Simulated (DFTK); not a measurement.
Write the native input for DFTK 0.8.2 that does the following.

```yaml
Task: single point
Functional: PBE
Potentials_or_basis: SG15 1.2 (PBE)
Cutoff: 1225 eV
k_mesh: 10 × 10 × 10
Occupations: fermi-dirac, width 0.05 eV
Spin: no spin polarisation
Valence_electrons: C 4, Ta 27
SCF_tolerance_on_the_density: 1e-06
```

Crystal: TaC.

```xyz
2
Lattice="0.0000 2.2230 2.2230 2.2230 0.0000 2.2230 2.2230 2.2230 0.0000" Properties=species:S:1:pos:R:3 pbc="T T T"
Ta    0.0000    0.0000    0.0000
C     2.2230    2.2230    2.2230
```

The input as run:

run.jl

```julia
using DFTK
using PseudoPotentialData
using Unitful, UnitfulAtomic
using LinearAlgebra, Printf
include("save.jl")
disable_threading()

# lattice vectors are the columns
lattice = austrip(1u"Å") * [           0.0          2.223          2.223;
                    2.223            0.0          2.223;
                    2.223          2.223            0.0]
symbols   = [:Ta, :C]
positions = [[0.0, 0.0, 0.0],
             [0.5, 0.5, 0.5]]
pseudopotentials = Dict(:C => "C.upf", :Ta => "Ta.upf")
elements = Dict(s => ElementPsp(s, pseudopotentials; rcut=10.0) for s in unique(symbols))
atoms    = [elements[s] for s in symbols]

build_model(lattice, positions; symmetries=true) =
    model_DFT(lattice, atoms, positions;
              functionals=PBE(),
              temperature=austrip(0.05u"eV"),
              smearing=Smearing.FermiDirac(),
              symmetries)
Ecut  = 45.0  # hartree
kgrid = [10, 10, 10]
tol   = 1e-6
to_GPa = ustrip(uconvert(u"GPa", 1u"hartree/bohr^3"))

model = build_model(lattice, positions)
basis = PlaneWaveBasis(model; Ecut, kgrid)
display(basis)
scfres = self_consistent_field(basis;
                               tol,
                               nbandsalg=AdaptiveBands(model; n_bands_converge=20))
display(scfres.energies)
@printf "Fermi level: %.6f eV\n" ustrip(auconvert(u"eV", something(scfres.εF, NaN)))
forces = compute_forces_cart(scfres)
println("Forces (eV/Å)")
for (s, f) in zip(symbols, forces)
    @printf "%-3s %12.6f %12.6f %12.6f\n" s ustrip.(auconvert.(u"eV/Å", f))...
end
stress = compute_stresses_cart(scfres)
println("Stress (GPa)")
display(round.(stress * to_GPa; digits=4))
println("Levels at the first k-point (eV): ", round.(ustrip.(auconvert.(u"eV", scfres.eigenvalues[1][1:scfres.n_bands_converge])); digits=4))
save_scf!(scfres; forces, stress)
```

Potentials or basis: SG15 1.2 (PBE).

Launch:

```sh
$ julia --threads=1 run.jl  # save.jl only writes the numbers to a file and isn't shown; printed stress counts tension as positive; times include loading and compiling
```

It gave:

```
Pressure               : 6.4 GPa
Band gap on the k mesh : none (metal or under the smearing width)
```

It took 2.5 min on 1 thread of AMD EPYC 7R32 (Zen 2), with other jobs on the host, peak memory 1.7 GiB.
